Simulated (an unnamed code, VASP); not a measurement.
**ZrB2 (scan) in VASP and in the unnamed code**

```
Zr B
1.0
     3.17000    0.00000    0.00000
    -1.58500    2.74530    0.00000
     0.00000    0.00000    3.53300
Zr B
1 2
Direct
  0.00000 0.00000 0.00000
  0.33333 0.66667 0.50000
  0.66667 0.33333 0.50000
```

Alike in both runs: task relaxation of cell and atoms; functional r2SCAN; k mesh 15 × 15 × 12; occupations gaussian, width 0.1 eV; no spin polarisation.

|  | VASP | unnamed code |
| --- | --- | --- |
| version | VASP 6.6.1 | unnamed code |
| potentials or method | VASP PAW PBE potentials, release 64 (Zr_sv, B) | scalar-relativistic, plane waves, PAW |
| plane-wave cutoff (eV) | 600 | 500 |
| valence electrons in the cell | 18 | 18 |

```csv
,VASP,unnamed code,unnamed code less VASP
"gap on the k mesh at the Fermi level, each at its own relaxed structure (eV)",none,none,-
relaxed volume (Å³/atom),10.29,10.29,-0.002
relaxed cell length with the largest relative difference (Å),3.552,3.552,-0.0005
```

A gap of «none» marks a metal or a gap that the smearing closes.

Caveats: the PAW data sets were made with another functional, which shifts forces and pressure a little (VASP). Zero-point motion and thermal expansion aren't in these numbers.

Run times:

|  | VASP | unnamed code |
| --- | --- | --- |
| wall time | not given | 50 s |
| run on | 1 core | 1 thread |
| processor | Intel Xeon 6975P-C (Granite Rapids) | Intel Xeon at 2.7 GHz |
| launch command | `mpirun -np 1 vasp_std > vasp.out` | `dft run input.yaml --threads 1 --pin off --max-ram 3072MiB --backend cpu --events-out ev --progress --plain --runs-dir out` |

Each time is that of a single run on a shared host, so it is rough. The unnamed code's time covers its whole relaxation, of 5 steps. The unnamed code was a development build. These times show the scale of the cost.
